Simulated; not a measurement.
# InTe (Fm-3m): a series of runs, part 2 of 2

The steps go on from the part before.

### Step 4. Relaxation of cell and atoms, RPBE+D4

Contents of input.yaml:

```yaml
crystal:
  lattice:
    - [0.0, 3.08, 3.08]
    - [3.08, 0.0, 3.08]
    - [3.08, 3.08, 0.0]
  atoms:
    - { symbol: Te, position: [0.5, 0.5, 0.5] }
    - { symbol: In, position: [0.0, 0.0, 0.0] }
kpoints:
  mp_grid: { grid: [8, 8, 8] }
scf:
  occupations: { method: fermi_dirac, width: 0.05 }
hamiltonian:
  xc: rpbe
  dispersion: d4
  pseudopotentials: { kind: all_electron, lapw: { basis_error: 0.001 } }
output:
  forces: true
  stress: true
relax:
  f_tol: 0.01
  max_steps: 60
  cell: {}
```

Potentials or basis: all-electron LAPW, scalar-relativistic.

Started as:

```console
$ dft run input.yaml --threads 1 --pin off --max-ram 3072MiB --backend cpu --events-out ev --progress --plain --runs-dir out
```

Log:

```text
Warning: RAYON_NUM_THREADS=1 ignored (pool sized by the plan → 1); use --threads N
The last accepted step is kept in <dir> (removed where the run ends without a failure and the disk answers)
LAPW: plane waves up to 7.512 Å⁻¹, error target 1.0e-3 eV per atom; small_component_spin mean_spin; In in spheres of 1.510 Å, 21 of its electrons in bands, Dirac shells []; Te in spheres of 1.478 Å, 24 of its electrons in bands, Dirac shells [] (how accurate: hamiltonian.pseudopotentials.lapw.basis_error, Limitations)
Engine: dft, x86_64-unknown-linux-gnu
Pseudopotentials: kind: all_electron
Pseudopotential: Te, LAPW, valence charge 24, lapw/all_electron/scalar/gaussian/Te, Koelling and Harmon's equation, gaussian nucleus
Pseudopotential: In, LAPW, valence charge 21, lapw/all_electron/scalar/gaussian/In, Koelling and Harmon's equation, gaussian nucleus
Functional definition: RPBE
  parameter kappa = 0.804
  parameter beta = 0.06672455060314922
  exchange = rpbe_x(kappa = kappa, mu = beta*pi^2/3)
  correlation = pbe_c(beta = beta)
Crystal: 2 atoms, lattice volume = 58.436 Å³
Basis set: ecut = 214.9748382123321 eV, 411 PW (Γ), exchange–correlation at level 2
Bands: 27, of which v1, the nominal top of the filled ones, is band 23 counted from 1 (22 counted from 0)
Symmetry: 48 space group operations
Space group: Fm-3m (ITA 225), of the structure as read, at distance tolerance 3.9e-5 Å
k-points: 29 of 512
Non-local potential: Te, projectors of the file, none
Non-local potential: In, projectors of the file, none
Initial density: superposition of atomic densities (chi_scale 0.1, normalization cell, long waves kept (reshape's long-wave potential 0.00 eV rms))
Initial wavefunctions: plane waves of lowest kinetic energy (no species holds an atomic orbital)
Functional: x = rpbe, c = pbe(β = 0.06672455060314922)
iter 1 solved again at ethr=4.58e-4 eV; its pass at ethr=1.00e-1 eV (dr2=2.06e-1 eV) is discarded
SCF iter   1: F=—  HF=-344949.731407 eV  |F-HF|=—  |Δ(HF+E_count)|=         —  Δρ=1.34e-2  dr2=2.07e-1  ethr=4.58e-4  ⟨swp⟩=2.7  Hψ=5036  notcnv=0
preconditioner: auto → LDOS  [metal: Δε(μ)=0.076 eV  Ē_g=14.111 eV  σ=0.050 eV  W_gap=0.36  n_scr=14 (ndim 8)  ℏωp=21.2 eV  f_vac=0.022  D(μ)=1.59/eV (n_scr^D=14)  β→1.0]
SCF iter   2: F=—  HF=-344949.686319 eV  |F-HF|=—  |Δ(HF+E_count)|=   4.51e-2  Δρ=5.17e-3  dr2=3.51e-2  ethr=4.58e-4  ⟨swp⟩=2.0  Hψ=2407  notcnv=0
iter 3 solved again at ethr=2.96e-6 eV; its pass at ethr=7.79e-5 eV (dr2=1.33e-3 eV) is discarded
SCF iter   3: F=—  HF=-344949.694141 eV  |F-HF|=—  |Δ(HF+E_count)|=   7.82e-3  Δρ=9.95e-4  dr2=1.33e-3  ethr=2.96e-6  ⟨swp⟩=2.0  Hψ=4021  notcnv=0
SCF iter   4: F=—  HF=-344949.675393 eV  |F-HF|=—  |Δ(HF+E_count)|=   1.87e-2  Δρ=5.74e-4  dr2=2.62e-4  ethr=2.95e-6  ⟨swp⟩=3.0  Hψ=2509  notcnv=0
SCF iter   5: F=—  HF=-344949.675535 eV  |F-HF|=—  |Δ(HF+E_count)|=   1.42e-4  Δρ=1.26e-4  dr2=1.55e-5  ethr=5.81e-7  ⟨swp⟩=2.7  Hψ=2323  notcnv=0
SCF iter   6: F=—  HF=-344949.675529 eV  |F-HF|=—  |Δ(HF+E_count)|=   5.61e-6  Δρ=4.73e-5  dr2=1.98e-6  ethr=3.45e-8  ⟨swp⟩=2.7  Hψ=2324  notcnv=0
SCF iter   7: F=—  HF=-344949.675529 eV  |F-HF|=—  |Δ(HF+E_count)|=   2.77e-7  Δρ=1.26e-5  dr2=1.21e-7  ethr=4.40e-9  ⟨swp⟩=3.0  Hψ=2369  notcnv=0
SCF iter   8: F=-344949.675529 eV  HF=-344949.675529 eV  |F-HF|=3.61e-9  |Δ(HF+E_count)|=   1.23e-7  Δρ=1.82e-6  dr2=1.32e-9  ethr=2.68e-10  ⟨swp⟩=3.0  Hψ=2420  notcnv=0
SCF 1 converged in 8 iterations: F = -344949.675529 eV  dr2 = 1.32e-9
relax step   1: F+E_penalty+E_count = -344949.67552912 eV  Δ(F+E_penalty+E_count) = +0.000e0 eV  max|allowed force component| = 8.546e-31 eV/Å  Δτ_max = 0.0000 Å  P = +0.289 GPa  Ω = 58.436 Å³  (8 SCF iters, accepted)
Crystal: 2 atoms, lattice volume = 58.919 Å³
Basis set: ecut = 213.7984827515712 eV, 411 PW (Γ), exchange–correlation at level 2
Initial density: handed on by an earlier stage of this run
Initial wavefunctions: those handed on with the density
iter 1 solved again at ethr=2.46e-8 eV; its pass at ethr=1.00e-1 eV (dr2=1.11e-5 eV) is discarded
SCF iter   1: F=—  HF=-344949.675821 eV  |F-HF|=—  |Δ(HF+E_count)|=         —  Δρ=1.10e-4  dr2=1.76e-5  ethr=2.46e-8  ⟨swp⟩=4.9  Hψ=4304  notcnv=0
preconditioner: auto → LDOS  [metal: Δε(μ)=0.083 eV  Ē_g=14.411 eV  σ=0.050 eV  W_gap=0.36  n_scr=14 (ndim 8)  ℏωp=21.1 eV  f_vac=0.056  D(μ)=1.41/eV (n_scr^D=14)  β→1.0]
SCF iter   2: F=—  HF=-344949.675817 eV  |F-HF|=—  |Δ(HF+E_count)|=   4.20e-6  Δρ=4.18e-5  dr2=2.47e-6  ethr=2.46e-8  ⟨swp⟩=2.2  Hψ=2293  notcnv=0
iter 3 solved again at ethr=1.78e-11 eV; its pass at ethr=5.49e-9 eV (dr2=8.01e-9 eV) is discarded
SCF iter   3: F=—  HF=-344949.675816 eV  |F-HF|=—  |Δ(HF+E_count)|=   3.92e-7  Δρ=3.98e-6  dr2=8.01e-9  ethr=1.78e-11  ⟨swp⟩=2.6  Hψ=3955  notcnv=0
SCF iter   4: F=-344949.675816 eV  HF=-344949.675816 eV  |F-HF|=2.01e-8  |Δ(HF+E_count)|=   1.64e-7  Δρ=2.97e-6  dr2=3.94e-9  ethr=1.78e-11  ⟨swp⟩=3.0  Hψ=2571  notcnv=0
SCF 2 converged in 4 iterations: F = -344949.675816 eV  dr2 = 3.94e-9
relax step   2: F+E_penalty+E_count = -344949.67581607 eV  Δ(F+E_penalty+E_count) = -2.869e-4 eV  max|allowed force component| = 6.270e-31 eV/Å  Δτ_max = 0.0000 Å  P = -0.096 GPa  Ω = 58.919 Å³  (4 SCF iters, accepted)
Crystal: 2 atoms, lattice volume = 58.798 Å³
Basis set: ecut = 214.0911777891728 eV, 411 PW (Γ), exchange–correlation at level 2
iter 1 solved again at ethr=1.61e-9 eV; its pass at ethr=1.00e-1 eV (dr2=7.27e-7 eV) is discarded
SCF iter   1: F=—  HF=-344949.675853 eV  |F-HF|=—  |Δ(HF+E_count)|=         —  Δρ=2.83e-5  dr2=1.11e-6  ethr=1.61e-9  ⟨swp⟩=4.9  Hψ=4304  notcnv=0
preconditioner: auto → LDOS  [metal: Δε(μ)=0.089 eV  Ē_g=14.421 eV  σ=0.050 eV  W_gap=0.39  n_scr=14 (ndim 8)  ℏωp=21.1 eV  f_vac=0.056  D(μ)=1.41/eV (n_scr^D=14)  β→1.0]
SCF iter   2: F=—  HF=-344949.675853 eV  |F-HF|=—  |Δ(HF+E_count)|=   3.15e-7  Δρ=1.04e-5  dr2=1.52e-7  ethr=1.61e-9  ⟨swp⟩=2.4  Hψ=2301  notcnv=0
iter 3 solved again at ethr=1.18e-11 eV; its pass at ethr=3.37e-10 eV (dr2=5.30e-9 eV) is discarded
SCF iter   3: F=—  HF=-344949.675853 eV  |F-HF|=—  |Δ(HF+E_count)|=   1.36e-8  Δρ=2.09e-6  dr2=5.29e-9  ethr=1.18e-11  ⟨swp⟩=2.0  Hψ=3908  notcnv=0
SCF iter   4: F=-344949.675853 eV  HF=-344949.675853 eV  |F-HF|=7.57e-10  |Δ(HF+E_count)|=   7.92e-8  Δρ=1.20e-6  dr2=6.13e-10  ethr=1.18e-11  ⟨swp⟩=3.0  Hψ=2513  notcnv=0
SCF 3 converged in 4 iterations: F = -344949.675853 eV  dr2 = 6.13e-10
relax step   3: F+E_penalty+E_count = -344949.67585267 eV  Δ(F+E_penalty+E_count) = -3.660e-5 eV  max|allowed force component| = 6.009e-31 eV/Å  Δτ_max = 0.0000 Å  P = -0.001 GPa  Ω = 58.798 Å³  (4 SCF iters, accepted)
iter 1 solved again at ethr=1.39e-12 eV; its pass at ethr=1.00e-1 eV (dr2=6.26e-10 eV) is discarded
SCF iter   1: F=—  HF=-344949.675852 eV  |F-HF|=—  |Δ(HF+E_count)|=         —  Δρ=1.20e-6  dr2=6.26e-10  ethr=2.39e-12 (applied; sched 1.39e-12)  ⟨swp⟩=4.7  Hψ=3974  notcnv=0
iter 2 solved again at ethr=1.00e-12 eV; its pass at ethr=1.39e-12 eV (dr2=3.69e-11 eV) is discarded
SCF iter   2: F=-344949.675852 eV  HF=-344949.675852 eV  |F-HF|=1.16e-10  |Δ(HF+E_count)|=   8.64e-8  Δρ=2.66e-7  dr2=3.68e-11  ethr=1.83e-12 (applied; sched 1.00e-12)  ⟨swp⟩=2.0  Hψ=4045  notcnv=0
SCF 4 converged in 2 iterations: F = -344949.675852 eV  dr2 = 3.68e-11
relax step   4: F+E_penalty+E_count = -344949.67585236 eV  Δ(F+E_penalty+E_count) = +3.126e-7 eV  max|allowed force component| = 5.423e-31 eV/Å  Δτ_max = 0.0000 Å  P = -0.001 GPa  Ω = 58.798 Å³  stress off target by 1.18e-3 GPa  SCF on the basis re-selected at this cell (its energy is not comparable with the rows above)  (2 SCF iters)
basis re-selected at this cell: Δ(F+E_penalty+E_count) = +3.126e-7 eV, ΔP = +0.000 GPa vs the last step (what re-selecting the basis moved, after the strain that the cell walked since its last selection, with what the two solves' SCF thresholds leave and, on support functions, any second-order correction that the steps lacked; it is no measure of the basis error at this ecutwfc). This SCF's stress stands 1.18e-3 GPa from its target on what of the cell is left free (relax.cell.stress_tol is 5.00e-2 GPa) and its largest allowed force component is 5.42e-31 eV/Å (relax.f_tol is 1.00e-2 eV/Å): within both
SCF converged after 2 iterations
Free energy (F): -344949.675852 eV
Harris-Foulkes:  -344949.675852 eV  (|F-HF|=1.16e-10)
Internal energy: -344949.664727 eV  (E = F + TS)
E sigma→0 (E₀):  -344949.670290 eV
Entropy (-TS):   -0.011126 eV (-5.563 meV/atom)
Fermi energy:    12.673423 eV
--- Per-component energies (eV) ---
  E_band       = -1654.198728
  E_kinetic    = 363267.651169
  E_xc         = -9162.562452
  E_electrostatic = -699053.227896  (all electrons and nuclei)
  E_disp       = -1.525548  (pairwise vdW)
  E_smearing   = -0.011126  (= −TS)
  E_closure    = 0.000000  (closes the sum)
  E_atoms      = -344942.667512  (free atoms, spherical and without spin; not in F)
  Σ components = -344949.675852   (vs F -344949.675852, Δ=0.00e0)
  Basis errors (estimates in eV, not in F): energy 3.7e-4 per atom: plane waves 3.5e-4 (1.9e-4 summed), levels above the bands 6.1e-45, relativity 6.6e-8, radial functions 2.5e-5, core shells 1.2e-8; eigenvalues (radial functions only) 3.9e-7; not estimated: angular momenta, meshes, grids; target (lapw.basis_error) 1.0e-3; muffin-tin radii In 1.513 Å, Te 1.481 Å
--- Forces (eV/Å), atoms counted from 1 ---
  atom   1  Te    -0.00000000     0.00000000     0.00000000
  atom   2  In     0.00000000     0.00000000     0.00000000
  max |Σ_I F_I| component: 1.31e-30 eV/Å
--- Stress (GPa, compression-positive) ---
       -0.001183      -0.000000      -0.000000
       -0.000000      -0.001183      -0.000000
       -0.000000      -0.000000      -0.001183
  P = ⅓ Tr σ = -0.0012 GPa (-0.012 kbar)
--- Relaxed structure (3 steps of the walk, 3 accepted, 1 SCFs on fresh bases) ---
  F+E_penalty+E_count = -344949.67585236 eV   max|allowed force component| = 5.423e-31 eV/Å   (the final SCF, on the basis selected at the relaxed cell)
  cell:  # Å, volume = 58.7984 Å³
    - [-2.5476860164477955e-34, 3.0863497979875114, 3.0863497979875114]
    - [3.0863497979875114, 5.095372032895588e-35, 3.0863497979875114]
    - [3.0863497979875114, 3.0863497979875114, 1.273843008223897e-35]
  atoms:
    - { symbol: Te, position: [0.5, 0.5, 0.5] }
    - { symbol: In, position: [3.6638784960483623e-37, -9.770342656167475e-37, -8.956147434817222e-37] }
```

Wall time 25 s (1 thread of Intel Xeon Platinum 8375C at 2.90GHz (Ice Lake), shared host); peak memory 0.37 GiB.

What came out:

| Property | Result |
| --- | --- |
| Free energy | -344949.6759 eV |
| Relaxed volume | 29.40 Å³/atom |
| Relaxed cell | a = 4.365 Å, b = 4.365 Å, c = 4.365 Å, α = 60.00°, β = 60.00°, γ = 60.00° |
| Space group after relaxing (to 0.05 Å) | Fm-3m (No. 225) |
| Energy gained by relaxing | 0.2 meV/atom |
| Ionic steps | 4 |
| Pressure after relaxing | 0.0 GPa |

The path:
```
step  energy change (eV)  largest force (eV/Å)  volume (Å³)
   1              0.0000                0.0000        58.44
   2             -0.0003                0.0000        58.92
   3             -0.0003                0.0000        58.80
   4             -0.0003                0.0000        58.80
```

Final structure:
```
CELL_PARAMETERS angstrom
0.00000 3.08635 3.08635
3.08635 0.00000 3.08635
3.08635 3.08635 0.00000
ATOMIC_POSITIONS crystal
Te 0.50000 0.50000 0.50000
In 0.00000 0.00000 0.00000
```

Spin-orbit coupling is left out, which matters for the levels of Te. Zero-point motion and thermal expansion aren't in these numbers.

### Step 5. Relaxation of cell and atoms, PBEsol+D3(BJ)

Edit input.yaml of step 4 so:

```diff
@@ -13,4 +13,4 @@
 hamiltonian:
-  xc: rpbe
-  dispersion: d4
+  xc: pbesol
+  dispersion: d3bj
   pseudopotentials: { kind: all_electron, lapw: { basis_error: 0.001 } }
@@ -20,3 +20,3 @@
 relax:
-  f_tol: 0.01
+  f_tol: 0.02
   max_steps: 60
```

Potentials or basis: all-electron LAPW, scalar-relativistic.

Started as:

```console
$ dft run input.yaml --threads 1 --pin off --max-ram 3072MiB --backend cpu --events-out ev --progress --plain --runs-dir out
```

Log:

```text
Warning: RAYON_NUM_THREADS=1 ignored (pool sized by the plan → 1); use --threads N
[... 1 set-up line as earlier in the session ...]
LAPW: plane waves up to 7.517 Å⁻¹, error target 1.0e-3 eV per atom; small_component_spin mean_spin; In in spheres of 1.510 Å, 21 of its electrons in bands, Dirac shells []; Te in spheres of 1.478 Å, 24 of its electrons in bands, Dirac shells [] (how accurate: hamiltonian.pseudopotentials.lapw.basis_error, Limitations)
[... 7 set-up lines as earlier in the session ...]
Crystal: 2 atoms, lattice volume = 58.436 Å³
Basis set: ecut = 215.25935207159267 eV, 411 PW (Γ), exchange–correlation at level 2
Bands: 27, of which v1, the nominal top of the filled ones, is band 23 counted from 1 (22 counted from 0)
[... 2 set-up lines as earlier in the session ...]
k-points: 29 of 512
[... 5 set-up lines as earlier in the session ...]
iter 1 solved again at ethr=3.45e-4 eV; its pass at ethr=1.00e-1 eV (dr2=1.55e-1 eV) is discarded
[... 50 lines left out ...]
SCF converged after 2 iterations
Free energy (F): -344780.873905 eV
Harris-Foulkes:  -344780.873905 eV  (|F-HF|=7.35e-8)
Internal energy: -344780.863575 eV  (E = F + TS)
E sigma→0 (E₀):  -344780.868740 eV
Entropy (-TS):   -0.010330 eV (-5.165 meV/atom)
Fermi energy:    13.270172 eV
--- Per-component energies (eV) ---
  E_band       = -1625.570114
  E_kinetic    = 363057.615306
  E_xc         = -8992.252604
  E_electrostatic = -698845.405755  (all electrons and nuclei)
  E_disp       = -0.820523  (pairwise vdW)
  E_smearing   = -0.010330  (= −TS)
  E_closure    = 0.000000  (closes the sum)
  E_atoms      = -344773.028487  (free atoms, spherical and without spin; not in F)
  Σ components = -344780.873905   (vs F -344780.873905, Δ=0.00e0)
  Basis errors (estimates in eV, not in F): energy 3.6e-4 per atom: plane waves 3.5e-4 (1.9e-4 summed), levels above the bands 8.0e-45, relativity 9.7e-9, radial functions 9.4e-6, core shells 2.0e-8; eigenvalues (radial functions only) 4.2e-7; not estimated: angular momenta, meshes, grids; target (lapw.basis_error) 1.0e-3; muffin-tin radii In 1.489 Å, Te 1.458 Å
--- Forces (eV/Å), atoms counted from 1 ---
  atom   1  Te    -0.00000000     0.00000000     0.00000000
  atom   2  In     0.00000000     0.00000000    -0.00000000
  max |Σ_I F_I| component: 1.58e-30 eV/Å
--- Stress (GPa, compression-positive) ---
       -0.003115      -0.000000      -0.000000
       -0.000000      -0.003115      -0.000000
       -0.000000      -0.000000      -0.003115
  P = ⅓ Tr σ = -0.0031 GPa (-0.031 kbar)
--- Relaxed structure (4 steps of the walk, 4 accepted, 1 SCFs on fresh bases) ---
  F+E_penalty+E_count = -344780.87390474 eV   max|allowed force component| = 9.696e-31 eV/Å   (the final SCF, on the basis selected at the relaxed cell)
  cell:  # Å, volume = 56.0843 Å³
    - [1.9107645123358462e-34, 3.0381116983373713, 3.0381116983373713]
    - [3.0381116983373713, -3.8215290246716924e-34, 3.0381116983373713]
    - [3.0381116983373713, 3.0381116983373713, -1.4012273090462863e-34]
  atoms:
    - { symbol: Te, position: [0.5, 0.5, 0.5] }
    - { symbol: In, position: [-6.513561770772302e-37, 3.582458973929397e-36, 4.885171328088041e-36] }
```

Run time: 29 s. Hardware: 1 thread of Intel Xeon Platinum 8375C at 2.90GHz (Ice Lake), shared host; peak memory 0.37 GiB.

Results:

- Free energy: -344780.8739 eV
- Relaxed volume: 28.04 Å³/atom
- Relaxed cell: a = 4.297 Å, b = 4.297 Å, c = 4.297 Å, α = 60.00°, β = 60.00°, γ = 60.00°
- Space group after relaxing (to 0.05 Å): Fm-3m (No. 225)
- Energy gained by relaxing: 7.8 meV/atom
- Ionic steps: 5
- Pressure after relaxing: 0.0 GPa

The path:
| step | energy change (eV) | largest force (eV/Å) | volume (Å³) |
| --- | --- | --- | --- |
| 1 | 0.0000 | 0.0000 | 58.44 |
| 2 | -0.0127 | 0.0000 | 55.13 |
| 3 | -0.0155 | 0.0000 | 56.17 |
| 4 | -0.0155 | 0.0000 | 56.08 |
| 5 | -0.0155 | 0.0000 | 56.08 |

Final structure:
```xyz
2
Lattice="0.0000 3.0381 3.0381 3.0381 0.0000 3.0381 3.0381 3.0381 0.0000" Properties=species:S:1:pos:R:3 pbc="T T T"
Te    3.0381    3.0381    3.0381
In    0.0000    0.0000    0.0000
```

### Step 6. Overview

| task | level | cell | k mesh | cutoff (eV) | smearing | basis error allowed | pressure (GPa) | relaxed volume (Å³/atom) |
| --- | --- | --- | --- | --- | --- | --- | --- | --- |
| single point | PBE | as given | 5 × 5 × 5 | 183 | fermi-dirac 0.03 eV | 0.002 eV/atom | 2.7 | - |
| relaxation of cell and atoms | PBEsol+D4 | relaxed | 8 × 8 × 8 | - | fermi-dirac 0.05 eV | 0.001 eV/atom | 0.0 | 28.56 |
| relaxation of cell and atoms | RPBE+D4 | relaxed | 8 × 8 × 8 | - | fermi-dirac 0.05 eV | 0.001 eV/atom | 0.0 | 29.40 |
| relaxation of cell and atoms | PBEsol+D3(BJ) | relaxed | 8 × 8 × 8 | - | fermi-dirac 0.05 eV | 0.001 eV/atom | 0.0 | 28.04 |

Alike in all rows: potentials or basis all-electron LAPW, scalar-relativistic; no spin polarisation.

Caveats: the k mesh is thin for a metal, which can move the energy by tens of meV per atom (some runs).

Compare energies only between runs with the same functional and basis.
